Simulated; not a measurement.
HgTe with phosphorus replacing Te: gradients before and after relaxing the atoms

Start: a supercell of HgTe (space group P3_121) built from a Materials Project structure (computed, not necessarily an observed phase), with all atoms left at the host's positions.

Space group C2 (No. 5); a = 16.1269, b = 9.3109, c = 10.4232 Å.

| site | Wyckoff | site symmetry | x | y | z |
| --- | --- | --- | --- | --- | --- |
| Hg1 | 2a | 2 | 0.0000 | 0.8419 | 0.0000 |
| Hg2 | 4c | 1 | 0.2500 | 0.5919 | 0.0000 |
| Hg4 | 2a | 2 | 0.0000 | 0.3419 | 0.0000 |
| Hg5 | 4c | 1 | 0.1710 | 0.8290 | 0.6667 |
| Hg6 | 4c | 1 | 0.4210 | 0.5790 | 0.6667 |
| Hg7 | 4c | 1 | 0.9210 | 0.5790 | 0.6667 |
| Hg8 | 4c | 1 | 0.1710 | 0.3290 | 0.6667 |
| P | 2b | 2 | 0.0000 | 0.7572 | 0.5000 |
| Te14 | 4c | 1 | 0.2500 | 0.5072 | 0.5000 |
| Te16 | 2b | 2 | 0.0000 | 0.2572 | 0.5000 |
| Te17 | 4c | 1 | 0.1286 | 0.8714 | 0.1667 |
| Te18 | 4c | 1 | 0.3786 | 0.6214 | 0.1667 |
| Te19 | 4c | 1 | 0.8786 | 0.6214 | 0.1667 |
| Te20 | 4c | 1 | 0.1286 | 0.3714 | 0.1667 |

One atom of each set is listed; the run and its k-mesh use a cell of 24 atoms with edges of 9.31, 9.31, 10.42 Å.

The numbers come from a DFT calculation (PBE, plane waves and PAW, scalar-relativistic, 420 eV cutoff, Γ-centred 3×3×2 k-points, Fermi–Dirac smearing 0.01 eV, cell charge -1).

The largest force at the start is 1.7 eV/Å. Relaxing the ions at fixed cell moves them by 0.682 Å at most (atom 9, Hg) and 0.223 Å rms.

```
site  moved (Å)                                              first shell before                                          first shell after  V_zz before (10²¹ V/m²)  η before
 Hg2      0.103                 2 Te at 2.72 Å, angle 168°; also 2 Te at 3.33 Å            2 Te at 2.75 Å, angle 168°; also 1 Te at 3.27 Å                    -41.6      0.09
 Hg4      0.034                 2 Te at 2.72 Å, angle 168°; also 2 Te at 3.33 Å            2 Te at 2.76 Å, angle 164°; also 2 Te at 3.29 Å                    -42.4      0.10
 Hg5      0.682  2 Te at 2.72 Å, angle 168°; also 1 Te at 3.33 Å, 1 P at 3.33 Å                         1 P at 2.69 Å, 2 Te at 2.79–2.82 Å                    -39.9      0.18
 Hg6      0.170                 2 Te at 2.72 Å, angle 168°; also 2 Te at 3.33 Å       2 Te at 2.75 Å, angle 162°; also 2 Te at 3.20–3.27 Å                    -41.5      0.11
 Hg7      0.240  1 Te at 2.72 Å, 1 P at 2.72 Å, angle 168°; also 2 Te at 3.33 Å                  1 P at 2.47 Å, 1 Te at 2.75 Å, angle 175°                    -40.8      0.09
   P      0.162                 2 Hg at 2.72 Å, angle 105°; also 2 Hg at 3.33 Å                                        4 Hg at 2.47–2.69 Å                    -8.46      0.45
Te14      0.056                 2 Hg at 2.72 Å, angle 105°; also 2 Hg at 3.33 Å                   2 Hg at 2.74–2.79 Å; also 1 Hg at 3.20 Å                    -38.2      0.58
Te18      0.034                 2 Hg at 2.72 Å, angle 105°; also 2 Hg at 3.33 Å       2 Hg at 2.74–2.75 Å, angle 104°; also 1 Hg at 3.29 Å                    -37.2      0.60
Te19      0.042                 2 Hg at 2.72 Å, angle 105°; also 2 Hg at 3.33 Å  2 Hg at 2.75–2.82 Å, angle 116°; also 2 Hg at 3.26–3.30 Å                    -36.4      0.68
Te20      0.089                 2 Hg at 2.72 Å, angle 105°; also 2 Hg at 3.33 Å       2 Hg at 2.75–2.76 Å, angle 104°; also 1 Hg at 3.27 Å                    -32.8      0.78
```

Q: How do the gradients change?

A: 

```json
{"site": "Hg2", "V_zz after": "-38.7", "η after": "0.20", "change of V_zz": "+2.91"}
{"site": "Hg4", "V_zz after": "-37.5", "η after": "0.08", "change of V_zz": "+4.88"}
{"site": "Hg5", "V_zz after": "38.1", "η after": "0.46", "change of V_zz": "–"}
{"site": "Hg6", "V_zz after": "-35.7", "η after": "0.20", "change of V_zz": "+5.78"}
{"site": "Hg7", "V_zz after": "-50.3", "η after": "0.09", "change of V_zz": "-9.51"}
{"site": "P", "V_zz after": "2.62", "η after": "0.13", "change of V_zz": "–"}
{"site": "Te14", "V_zz after": "-34.2", "η after": "0.68", "change of V_zz": "+4.07"}
{"site": "Te18", "V_zz after": "-40.3", "η after": "0.53", "change of V_zz": "-3.12"}
{"site": "Te19", "V_zz after": "32.2", "η after": "0.81", "change of V_zz": "–"}
{"site": "Te20", "V_zz after": "-33.7", "η after": "0.65", "change of V_zz": "-0.97"}
```

The largest change of V_zz along a kept axis is on Hg7, from -40.8 to -50.3. The whole tensor moves most on Hg5, by 28.26 along its most changed direction. In per cent, |V_zz| changes by -14 to +23 on Hg, -11 to +8 on Te (all sites that start above 0.5, bar those whose gradient vanishes or changes sign or whose main axis turns by over 40°). On Hg5, Te19, P the largest principal value lies along another axis in the second run, so the two V_zz can't be compared directly. The table leaves out 4 of the 14 sites, with |V_zz| up to 41.96; their tensors move by 4.68 at most along any direction. The statements above cover all sites. The host's own positions weren't relaxed first, so part of the change far from the defect can be the host's relaxation.

The defect repeats with the cell of 24 atoms, so it feels its images: sites between two images don't show the values beside a lone defect, and zeros or small values of η there can come from the images' arrangement. Hg and Te carry a gradient in the pure host already, so the values there aren't the defect's effect alone. A uniform background compensates the cell's charge. Spin–orbit coupling is left out, which by the program's warning shifts gradients at and beside heavy atoms such as Hg by some per cent, and by up to a factor of two.
Before: The neighbours have not yet relaxed around the defect (largest force 1.7 eV/Å), so a real crystal will differ.
After: The relaxation keeps the site symmetry 2 of the start, so the impurity can move only along its axis; a start off the site could end lower.

Of two timed runs behind this (inputs of 24 atoms), the shorter took 93 s of wall time and the longer 7.4 min, on 4 threads of Arm Neoverse V1. Launch command: `dft run input.yaml --threads 4 --pin off --max-ram 8192MiB --backend cpu --events-out ev --progress --plain --runs-dir out`. The machines were shared, so the times are rough. The program was a development build.
